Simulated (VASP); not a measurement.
Runs of VASP 6.6.1 on ZrGeTe. Symmetry: P4/nmm, No. 129, tetragonal system. The conventional cell has a = 3.842 Å, b = 3.842 Å, c = 8.577 Å, α = 90.00°, β = 90.00°, γ = 90.00°. Zr (site symmetry 4mm) has 4 Ge at 2.87 Å and 5 Te at 2.94 to 3.19 Å as nearest neighbours. Ge (site symmetry -4m2) is surrounded by 4 Ge at 2.72 Å and 4 Zr at 2.87 Å. Te (site symmetry 4mm) is surrounded by 5 Zr at 2.94 to 3.19 Å. 

```tsv
task	level	potentials or basis	spin	cell	cutoff (eV)	k mesh for the DOS	occupations for the DOS	pressure (GPa)	largest force (eV/Å)
band structure	LDA	VASP PAW LDA potentials, release 64 (Zr_sv, Ge_d, Te)	off	P4/nmm, 21.1 Å³/atom	520	-	-	-2.2	0.07
band structure	PBE	VASP PAW PBE potentials, release 64 (Zr_sv, Ge_d, Te)	SOC, no magnetisation	P4/nmm, 21.1 Å³/atom	520	-	-	4.2	0.01
band structure	PBE	VASP PAW PBE potentials, release 64 (Zr_sv, Ge_d, Te)	off	P4/nmm, 21.1 Å³/atom	520	-	-	4.2	(a)
relaxation of cell and atoms	PBEsol	VASP PAW PBE potentials, release 64 (Zr_sv, Ge_d, Te)	off	relaxed	600	-	-	0.0	-
```

Alike in all rows: k mesh 10 × 10 × 6; smearing methfessel-paxton 0.1 eV.

**Question.** Fill in the values left out.

**Answer.** (a) 0.02.

Caveats: the PAW data sets were made with another functional, which shifts forces and pressure a little (some runs).

Wall-clock times with 6 atoms in the input: LDA band structure, 1.9 min; PBE band structure, 1.9 min; PBEsol cell relaxation, 2.8 min; PBE band structure with spin-orbit coupling, 9.6 min. They ran on 4 MPI ranks of AMD EPYC 9R45 (Zen 5). Launch command of the longest: `mpirun -np 4 vasp_ncl > vasp.out`. Each time covers all that its run computed. The hosts were shared, so the times are rough.
